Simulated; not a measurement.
**Metals for narrow interconnects: the product ρλ**

Plane-wave DFT, PBE, scalar-relativistic PAW potentials, cutoff 420 eV, no spin-orbit coupling; no spin polarisation. Relaxed crystals; Boltzmann transport at 300 K with one relaxation time τ for all states, on bands interpolated from the mesh shown (Fermi–Dirac smearing 0.15 eV in the self-consistent run).

| metal | k mesh | σ/τ xx, yy, zz (10²⁰ Ω⁻¹ m⁻¹ s⁻¹) | N(E_F) (states eV⁻¹ nm⁻³, both spins) |
| --- | --- | --- | --- |
| W (Im-3m) | 20×20×20 | 11.43, 11.43, 11.43 | 26.8 |
| Rh (Fm-3m) | 20×20×20 | 19.71, 19.71, 19.71 | 95.1 |
| TaC (Fm-3m) | 16×16×16 | 13.66, 13.66, 13.66 | 28.3 |
| Ru (P6_3/mmc) | 18×18×10 | 14.09, 14.09, 17.66 | 60.1 |
| Ag (Fm-3m) | 20×20×20 | 16.43, 16.43, 16.43 | 15.4 |

Problem. Get the Fermi velocity and ρλ of each, along its best-conducting axis, without knowing τ.

Solution. The trace of σ/τ is e²N(E_F)⟨v²⟩, which gives the root mean square velocity. With ρ = 1/((σ/τ)τ) and λ = vτ the time drops out: ρλ = v/(σ/τ).
```tsv
metal	v (10⁵ m/s)	ρλ (10⁻¹⁶ Ω m²)
Rh (Fm-3m)	6.23	3.2
Ru (P6_3/mmc)	6.90	3.9
TaC (Fm-3m)	9.51	7.0
W (Im-3m)	8.93	7.8
Ag (Fm-3m)	14.11	8.6
```

ρλ measures the inverse of the Fermi surface's area in k space (1/(ρλ) = e²S_F/(12π³ħ) for an isotropic metal), not the velocity: slow d electrons on a large surface can match fast s electrons. Copper's value in the literature is about 6.7×10⁻¹⁶ Ω m².

Problem. How much resistivity do surfaces and grain boundaries add in a square wire 15 nm wide, with diffuse surfaces, grains as wide as the wire and a reflection coefficient of 0.3?

Solution. In the common approximations to Fuchs–Sondheimer and Mayadas–Shatzkes, Δρ = ρλ [3(1 − p)/(4d) + 3R/(2D(1 − R))], with specularity p = 0, R = 0.3, and width d and grain size D both 15 nm, so Δρ = ρλ × 0.93×10⁸ m⁻¹: Rh (Fm-3m) 2.9 μΩ cm, Ru (P6_3/mmc) 3.6 μΩ cm, TaC (Fm-3m) 6.5 μΩ cm, W (Im-3m) 7.3 μΩ cm, Ag (Fm-3m) 8.0 μΩ cm. The rise is smallest in Rh (Fm-3m). The wire's resistivity is this plus the bulk value, which needs phonon and disorder scattering and wasn't computed, so a small ρλ is needed but not enough: a wire metal must also be stable, stay ordered and resist electromigration and oxidation. One τ for all states gives, as a rule, a lower ρλ than one λ would, by some tens of per cent where velocities vary over the Fermi surface, which flatters d metals against copper, and the values hang on the mesh; the best axis of an anisotropic metal needs oriented grains, and the mean velocity understates λ along it.

Spin-orbit coupling, left out, matters for the members with heavy elements.

Cost: about 15 core-minutes for the runs cited, on Arm Neoverse V1, Intel Xeon 6975P-C (Granite Rapids), Intel Xeon Platinum 8488C (Sapphire Rapids) and other processors (shared hosts).